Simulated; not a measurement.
## MgNb2Pb3O9 — quadrupolar parameters

The cell is a Materials Project structure (computed, not necessarily an observed phase), atoms as given.

```xyz
15
Lattice="4.1271 0.0000 0.0000 0.0353 5.7845 0.0000 0.0915 2.8620 8.7544" Properties=species:S:1:pos:R:3 pbc="T T T"
Mg    2.0078    2.7986    0.0578
Nb    1.9287    5.7415    3.0472
Nb    2.2194    2.8589    5.8525
Pb    4.2016    5.7145    6.3800
Pb    3.9520    2.7764    2.5128
Pb    3.7412    5.4957    0.1333
O     2.1370    4.3104    7.1937
O     2.1769    4.3588    1.5648
O     2.1315    7.1741    4.4238
O     2.1840    7.2432    7.2614
O     2.1130    4.2745    4.3776
O     2.1489    1.3788    1.6069
O     4.1698    2.8516    5.8477
O     4.1644    5.7416    2.9565
O     4.0988    3.0056    0.0362
```

Atom numbers follow the list; atoms alike are taken as one site, whose name carries the number of the first.

Computed with an electronic-structure code: DFT, r2SCAN, plane waves and PAW, scalar-relativistic, 500 eV cutoff, Γ-centred 5×4×3 k-points, Fermi–Dirac smearing 0.02 eV.

C_Q = eQV_zz/h, which is 24.18 MHz for Q = 1 b and V_zz = 10²¹ V/m²; η = (V_xx − V_yy)/V_zz.

²⁵Mg: I = 5/2, Q = 199.4 mb; ⁹³Nb: I = 9/2, Q = -320.0 mb; ¹⁷O: I = 5/2, Q = -25.58 mb. Quadrupole moments are those of Pyykkö's year-2017 table.

```tsv
site	atoms (order as listed)	first shell	V_xx, V_yy, V_zz (10²¹ V/m²)	η	C_Q (MHz)
Mg	1	6 O at 2.05–2.22 Å	0.59, 0.88, -1.47	0.20	-7.10
Nb2	2	6 O at 1.89–2.24 Å	-2.27, -3.99, 6.26	0.27	-48.5
Nb3	3	6 O at 1.95–2.18 Å	-2.49, -3.65, 6.14	0.19	-47.5
Pb4	4	1 O at 2.42 Å; also 10 O at 2.62–3.23 Å	5.54, 17.85, -23.4	0.53	–
Pb5	5	3 O at 2.45–2.56 Å; also 9 O at 2.86–3.34 Å	7.53, 14.22, -21.7	0.31	–
Pb6	6	12 O at 2.41–3.46 Å; also 3 Mg at 3.21–3.61 Å, 2 Nb at 3.43–3.44 Å, 2 Pb at 3.62–3.66 Å	3.90, 21.9, -25.8	0.70	–
O7	7	1 Nb at 1.98 Å, 1 Mg at 2.11 Å, angle 172°; also 3 Pb at 2.62–2.94 Å	-0.45, -0.98, 1.43	0.37	-0.885
O8	8	1 Nb at 2.04 Å, 1 Mg at 2.18 Å, 2 Pb at 2.41–2.56 Å; also 2 Pb at 2.99–3.15 Å	-0.33, -0.75, 1.07	0.39	-0.664
O9	9	2 Nb at 2.00–2.05 Å, angle 178°; also 4 Pb at 3.00–3.28 Å	-0.57, -1.13, 1.70	0.33	-1.05
O10	10	1 Nb at 1.99 Å, 1 Mg at 2.22 Å, angle 179°; also 4 Pb at 2.57–3.17 Å	-0.62, -1.34, 1.97	0.37	-1.22
O11	11	2 Nb at 1.99–2.05 Å, angle 175°; also 4 Pb at 3.02–3.31 Å	-0.53, -1.10, 1.63	0.35	-1.01
O12	12	1 Nb at 2.04 Å, 1 Mg at 2.11 Å, angle 169°; also 3 Pb at 2.45–2.86 Å	0.19, 0.79, -0.98	0.61	0.609
O13	13	2 Nb at 1.95–2.18 Å, angle 180°; also 4 Pb at 2.91–3.34 Å	-0.21, -1.39, 1.59	0.74	-0.986
O14	14	2 Nb at 1.89–2.24 Å, angle 175°; also 3 Pb at 2.86–3.01 Å	0.004, 0.78, -0.78	0.99	0.484
O15	15	2 Mg at 2.05–2.10 Å, 3 Pb at 2.42–2.52 Å	-0.71, -3.63, 4.34	0.67	-2.69
```

At Nb2 V_zz points along its shortest bond, to O (within 5°). At Pb4 V_zz points along its bond to O (within 5°). At Pb5 V_zz stands upright on the plane through its three neighbours (within 9°).

Pb has no stable isotope with a ground-state quadrupole moment in the table, so no C_Q is given.

At this cell the r2SCAN pressure is -7 GPa, so with r2SCAN the cell would shrink if it were relaxed. The entry's cell may itself be off. The largest force is 0.6 eV/Å, so the atoms aren't at the calculated equilibrium and relaxing them would move these values. Spin–orbit coupling is left out, which by the program's warning shifts gradients at and beside heavy atoms such as Pb by some per cent, and by up to a factor of two. Where η is near 1 the sign of V_zz means little.

Hardware: 1 thread of Arm Neoverse V2 (aarch64; 8 cores open to the job, memory cap 2.5 GiB, no GPU), a shared host with a load of 0.4 a core. Wall time 2.7 min, CPU time 2.7 min, peak memory 1.1 GiB.
